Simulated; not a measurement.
**GePd (Pnma)**

Method: DFT PBE, scalar-relativistic, plane waves, PAW.

Settings: cutoff 420 eV, Γ-centred mesh 6×10×6 on the computed 8-atom cell, Gaussian smearing of 0.10 eV; no spin polarisation.

The structure is relaxed at this level of theory with its symmetry kept, and needn't be the ground state of this composition.

```xyz
8
Lattice="5.8741 0.0000 0.0000 0.0000 3.5582 0.0000 0.0000 0.0000 6.3457" Properties=species:S:1:pos:R:3 pbc="T T T"
Ge    4.7809    2.6686    3.6618
Ge    1.0932    0.8895    2.6838
Ge    4.0302    0.8895    0.4890
Ge    1.8439    2.6686    5.8567
Pd    5.8541    2.6686    1.2084
Pd    0.0200    0.8895    5.1373
Pd    2.9571    0.8895    4.3812
Pd    2.9171    2.6686    1.9645
```

| Property | Result |
| --- | --- |
| Space group | Pnma (No. 62) |
| Volume per atom | 16.58 Å³ |
| Formation energy from the elements' standard states (uncorrected) | -0.456 eV/atom |
| Kohn–Sham band gap | none (metal) |
| Density of states at the Fermi level | 2.3 states/eV per cell |
| Orbital (Löwdin) character within 0.5 eV of the Fermi level | Ge 4p 49 %, Pd 4d 33 %, Ge 4s 13 % |
| Bader charge by site (e) | Ge (4 in the cell) 0.37, Pd (4 in the cell) -0.37 |

It was relaxed from a cell as deposited in COD. Löwdin shares on free-atom orbitals overweight diffuse shells.

Wall times with 8 atoms in the input, where recorded: PBE single point, 4.5 min; PBE cell relaxation, 4.5 min. They ran on one thread of Intel Xeon Platinum 8259CL (Skylake/Cascade Lake). Launch command: `dft run input.yaml --threads 1 --pin off --max-ram 2560MiB --backend cpu --events-out ev --progress --plain --runs-dir out`. This isn't a like-for-like benchmark. The hosts were shared, and the program was a development build.
